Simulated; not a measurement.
Bulk crystal (MgTl) after relaxation:

Space group Pm-3m (No. 221). a = 3.622 Å, b = 3.622 Å, c = 3.622 Å, α = 90.00°, β = 90.00°, γ = 90.00°
```json
{"atom": "Mg", "site": "1a", "symmetry": "m-3m", "x": "0.0000", "y": "0.0000", "z": "0.0000"}
{"atom": "Tl", "site": "1b", "symmetry": "m-3m", "x": "0.5000", "y": "0.5000", "z": "0.5000"}
```

Miller indices refer to the conventional cell of Pm-3m (No. 221), a = 3.622 Å, b = 3.622 Å, c = 3.622 Å, α = 90.00°, β = 90.00°, γ = 90.00°.

The (100) slab of 8 planes, 12.7 Å thick with 15 Å of vacuum as cut; outer planes Mg (top) and Tl (bottom).

Theory: DFT PBEsol, scalar-relativistic, plane waves, PAW. Cutoff 420 eV; k points 10×10×1 on the computed 8-atom cell (Γ-centred); Gaussian smearing, width 0.10 eV; no spin polarisation. The cell repeats along c with a dipole correction in the vacuum.

Results for the relaxed slab:

- Surface energy (mean of both faces): 0.68 J/m²
- Work function: 3.43 eV (top), 3.84 eV (bottom)
- Dipole of the slab along +c, per cell: 0.03 e·Å

Relaxation lowers the energy by 0.017 J/m² a face; the largest move is 0.180 Å.

```tsv
plane (bottom to top)	atoms	spacing to next, bulk (Å)	relaxed (Å)	change (%)
1	Tl	1.811	1.900	+4.9
2	Mg	1.811	1.730	-4.5
3	Tl	1.811	1.775	-2.0
4	Mg	1.811	1.820	+0.5
5	Tl	1.811	1.786	-1.4
6	Mg	1.811	1.853	+2.3
7	Tl	1.811	1.609	-11.1
8	Mg
```

Spin-orbit coupling is left out, which matters for the bands of heavy elements.

Wall times, where recorded: PBEsol cell relaxation (2 atoms), 15 s; PBEsol single point (2 runs, 2 to 8 atoms), 1.8 to 35 s each; PBEsol relaxation (8 atoms), 2.3 min. They ran on one thread of AMD EPYC 7R32 (Zen 2) or Arm Neoverse V1 (where recorded). This isn't a like-for-like benchmark. Some hosts were shared with other jobs. The program was a development build.
